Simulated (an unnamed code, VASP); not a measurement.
One calculation of CsBr, two programs

Contents of INCAR:

```
PREC = Accurate ; ENCUT = 520
EDIFF = 1E-6 ; ISMEAR = 0
SIGMA = 0.05 ; LREAL = F
LASPH = T ; NELM = 100
ALGO = Normal ; ISIF = 2
LWAVE = F ; LCHARG = F
GGA = CA ; NBANDS = 15
```

Contents of KPOINTS:

```
Automatic mesh
0
Gamma
  6 6 6
```

POSCAR

```
CsBr
1.0
    4.2217100000      0.0000000000      0.0000000000
    0.0000000000      4.2217100000      0.0000000000
    0.0000000000      0.0000000000      4.4145800000
Cs Br
1 1
Direct
    0.0000000000      0.0000000000      0.0000000000
    0.5000000000      0.5000000000      0.5000000000
```

Input for the unnamed code:

```yaml
crystal:
  lattice:
    - [4.22171, 0.0, 0.0]
    - [0.0, 4.22171, 0.0]
    - [0.0, 0.0, 4.41458]
  atoms:
    - { symbol: Cs, position: [0.0, 0.0, 0.0] }
    - { symbol: Br, position: [0.5, 0.5, 0.5] }
basis:
  ecutwfc: 420
kpoints:
  mp_grid: { grid: [6, 6, 6] }
hamiltonian:
  xc: lda
scf:
  occupations: { method: gaussian, width: 0.05 }
output:
  forces: true
  stress: true
  eigenvalues: true
```

Change from the starting cell: strain -0.015 along x and y, +0.030 along z, atoms carried along.

Alike in both runs: task single point; functional LDA; k mesh 6 × 6 × 6; occupations gaussian, width 0.05 eV; no spin polarisation.

|  | VASP | unnamed code |
| --- | --- | --- |
| version | VASP 6.6.1 | unnamed code |
| potentials or method | VASP PAW LDA potentials, release 64 (Cs_sv, Br) | scalar-relativistic, plane waves, PAW |
| plane-wave cutoff (eV) | 520 | 420 |
| valence electrons in the cell | 16 | 16 |

The unnamed code gave:

| Property | Result |
| --- | --- |
| gap on the k mesh at the Fermi level (eV) | 4.05 |
| least direct gap on the mesh (eV) | 4.05 |
| pressure (GPa) | -1.7 |
| largest component of the traceless stress (GPa) | 0.66 |

Q: What did VASP give for the same quantities?

A: gap on the k mesh at the Fermi level (eV): 4.05; least direct gap on the mesh (eV): 4.06; pressure (GPa): -1.6; largest component of the traceless stress (GPa): 0.66.

Caveats: spin-orbit coupling is left out, which moves the levels of the heavy elements.
